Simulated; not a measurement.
Li2O: energy along a strain

Li2O, Fm-3m, a = 4.619 Å (as given, not relaxed at this level: -2.5 GPa). The program: r2SCAN, PAW, 500 eV, Γ-centred 8×8×8 mesh on 3 atoms, Gaussian smearing 0.05 eV; no spin polarisation. Cell vectors (Å): 0.000 2.309 2.309; 2.309 0.000 2.309; 2.309 2.309 0.000. The cell is strained by x per cent times the pattern (0 0 0 0 1 0) in the order xx yy zz yz xz xy (engineering shears), with fractional coordinates held. y is the free energy over the start, V0 = 8.212 Å³/atom. Symmetry makes y even in x.

| x (%) | y (meV/atom) |
| --- | --- |
| -4.00 | ? |
| -2.00 | 0.58 |
| 0.00 | 0.00 |
| 0.50 | 0.04 |
| 1.00 | 0.15 |
| 1.50 | 0.33 |
| 2.50 | 0.91 |
| 3.00 | 1.30 |
| 3.50 | 1.77 |

Question: Fit y = c2 x² + c4 x⁴ to the other rows, get the stiffness along the pattern, and predict the missing energy.

Answer: Least squares on the rows shown. y = 0.1462 x² − 0.0001465 x⁴. The clamped-ion stiffness p·C·p = 2 × 1.462 eV × 160.2 / 8.212 Å³ = 57 GPa, which is C55 in these axes (C44 of the cubic crystal) (second derivative at the start, which stands under stress). At x = -4.00 the fit asked for gives 2.30 meV/atom. The run gave 2.31 meV/atom, so the fit is 0.01 meV/atom too low, a small miss on the scale of the series.

Timing: 9 of the runs behind this (r2SCAN single point; inputs of 3 atoms) needed 1.5 to 4.2 s of wall time each (median 3.4 s), on one thread of Arm Neoverse V1. Launch command: `dft run input.yaml --threads 1 --pin off --max-ram 2560MiB --backend cpu --events-out ev --progress --plain --runs-dir out`. The hosts were shared with other jobs. The program was a development build.
